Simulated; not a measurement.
**Na₂Te: enthalpy against pressure**

Na₂Te, Fm-3m, a = 7.279 Å. The structure is a COD entry; whether it is the stable form wasn't checked. The program: r2SCAN, PAW, 500 eV, Γ-centred 6×6×6 mesh on 3 atoms, Gaussian smearing 0.02 eV; no spin polarisation. Cell and atoms are relaxed at each pressure, and no other structure is tried, so the rows at high pressure may lie past a change of phase. y is the enthalpy over the state at zero pressure; there V0 = 32.133 Å³/atom. The pressures are the targets, met within 0.08 GPa.

```tsv
P (GPa)	y (eV/atom)
-3.0	-0.6653
0.0	0.0000
3.0	0.5663
8.0	1.4061
15.0	2.4545
30.0	?
60.0	7.7497
```

Task: Fit y = c1 P + c2 P² + c3 P³ to the other rows, say what c1 and c2 mean, and predict the missing value.

Result: Least squares on the rows shown. y = 0.20178 P − 0.0030563 P² + 3.0768×10⁻⁵ P³. Since dH/dP = V, c1 is V0: 0.20178 eV/GPa × 160.2 = 32.325 Å³ against 32.133; c2 = −V0/(2B0) gives B0 = 33 GPa, where a Birch–Murnaghan fit to the volumes of the same runs (not shown) gives 21 GPa: a cubic over this range folds the higher terms into c2. Above P = −c2/(3 c3) = 33 GPa the cubic's slope, the volume, would rise with pressure, so the form fails there. At P = 30.0 the fit asked for gives 4.1335 eV/atom. The run gave 4.4206 eV/atom, so the fit is 0.2871 eV/atom too low, 3.4 % of the span of the series, against an rms of 0.0204 eV/atom on the fitted rows. With a term in P⁴ added, a fit to the same known rows predicts 4.8952 eV/atom, which misses by about as much or more on the other side: the known rows don't fix the higher terms.

The mesh isn't the same in all rows (6×6×6, 8×8×8).

Cost: 13 of the runs behind this (inputs of 3 atoms) took 9.6 to 38 s of wall time each (median 18 s), on one thread of Arm Neoverse V1. Of these: r2SCAN cell relaxation, 21 s. Launch command: `dft run input.yaml --threads 1 --pin off --max-ram 2560MiB --backend cpu --events-out ev --progress --plain --runs-dir out`. The hosts were shared, and the program was a development build.
